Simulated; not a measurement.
**AlNi₃: a faulty run and its cure**

The input below was meant for crystalline AlNi₃, with PBE, plane waves and PAW.

```yaml
crystal:
  lattice:
    - [0.0, 2.8018887551, 2.8018887551]
    - [2.8018887551, 0.0, 2.8018887551]
    - [2.8018887551, 2.8018887551, 0.0]
  atoms:
    - { symbol: Al, position: [2.8019, 2.8019, 2.8019] }
    - { symbol: Ni, position: [1.4009, 1.4009, 1.4009] }
    - { symbol: Ni, position: [0.0, 0.0, 0.0] }
    - { symbol: Ni, position: [4.2028, 4.2028, 4.2028] }
basis:
  ecutwfc: 420
kpoints:
  mp_grid: { grid: [6, 6, 6] }
hamiltonian:
  xc: pbe
scf:
  occupations: { method: gaussian, width: 0.1 }
  max_iter: 76
output:
  forces: true
  stress: true
  eigenvalues: true
```

Command:

```bash
dft run input.yaml --threads 1 --pin off --max-ram 2560MiB --backend cpu --events-out ev --progress --plain --runs-dir out
```

From the log (HF is the Harris–Foulkes energy, dr2 the density residual in eV):

```text
Pseudopotential: Al, paw, valence charge 3, recommended cutoff 420 eV (normal)
Pseudopotential: Ni, paw, valence charge 18, recommended cutoff 420 eV (normal)
Crystal: 4 atoms, lattice volume = 43.993 Å³
Basis set: ecut = 420 eV, 869 PW (Γ), exchange–correlation on 54×54×54 points (8 copies of the dense FFT grid, shifted against one another)
Bands: 35, of which v1, the nominal top of the filled ones, is band 29 counted from 1 (28 counted from 0)
Symmetry: 6 space group operations
Space group: R3m (ITA 160), of the structure as read, at distance tolerance 3.5e-5 Å
k-points: 32 of 216 (time reversal used)
Initial density: superposition of atomic densities, corrected by the library's trained network
SCF iter   1: HF=-18053.966785 eV  Δρ=1.86e-2  dr2=1.16e-1
SCF iter   2: HF=-18053.958803 eV  Δρ=6.47e-3  dr2=1.81e-2
SCF iter   3: HF=-18053.957050 eV  Δρ=1.66e-3  dr2=1.65e-3
SCF iter   4: HF=-18053.956892 eV  Δρ=5.47e-4  dr2=1.14e-4
   ...
SCF iter   7: HF=-18053.956880 eV  Δρ=4.41e-5  dr2=5.55e-7
SCF iter   8: HF=-18053.956880 eV  Δρ=1.46e-5  dr2=1.08e-7
SCF iter   9: F=-18053.956880 eV  HF=-18053.956880 eV  Δρ=4.18e-6  dr2=8.65e-9
SCF 1 converged in 9 iterations: F = -18053.956880 eV  dr2 = 8.65e-9
SCF converged after 9 iterations
Free energy (F): -18053.956880 eV
E sigma→0 (E₀):  -18053.947597 eV
Entropy (-TS):   -0.018566 eV (-4.641 meV/atom)
Fermi energy:    16.523838 eV
--- Forces (eV/Å), atoms counted from 1 ---
  atom   1  Al    -3.55565472    -3.55565472    -3.55565472
  atom   2  Ni     3.71360113     3.71360113     3.71360113
  atom   3  Ni    -0.36890901    -0.36890901    -0.36890901
  atom   4  Ni     0.21098255     0.21098255     0.21098255
--- Stress (GPa, compression-positive) ---
       51.166701      36.420192      36.420192
       36.420192      51.166701      36.420192
       36.420192      36.420192      51.166701
  P = ⅓ Tr σ = 51.1667 GPa (511.667 kbar)
```

Question: The run converged, but its numbers aren't those of the intended crystal and state. Why?

Answer: The fault is Cartesian positions typed as fractional ones. The positions, taken modulo the cell, no longer form the crystal. The cure is fractional positions.

The change to the input (which also takes the mesh and iteration limit of the reference run):

```diff
 crystal:
   atoms:
-    - { symbol: Al, position: [2.8019, 2.8019, 2.8019] }
-    - { symbol: Ni, position: [1.4009, 1.4009, 1.4009] }
+    - { symbol: Al, position: [0.5, 0.5, 0.5] }
+    - { symbol: Ni, position: [0.25, 0.25, 0.25] }
-    - { symbol: Ni, position: [4.2028, 4.2028, 4.2028] }
+    - { symbol: Ni, position: [0.75, 0.75, 0.75] }
 kpoints:
-  mp_grid: { grid: [6, 6, 6] }
+  mp_grid: { grid: [14, 14, 14] }
 scf:
-  max_iter: 76
```

The mended run converges, with a pressure of 7.11 GPa, no gap. The faulty run's energy lay 1.04 eV per atom higher.

The mended run took 9.9 s on 1 thread of Intel(R) Xeon(R) Processor @ 2.70GHz, with other jobs on the host, peak memory 0.43 GiB.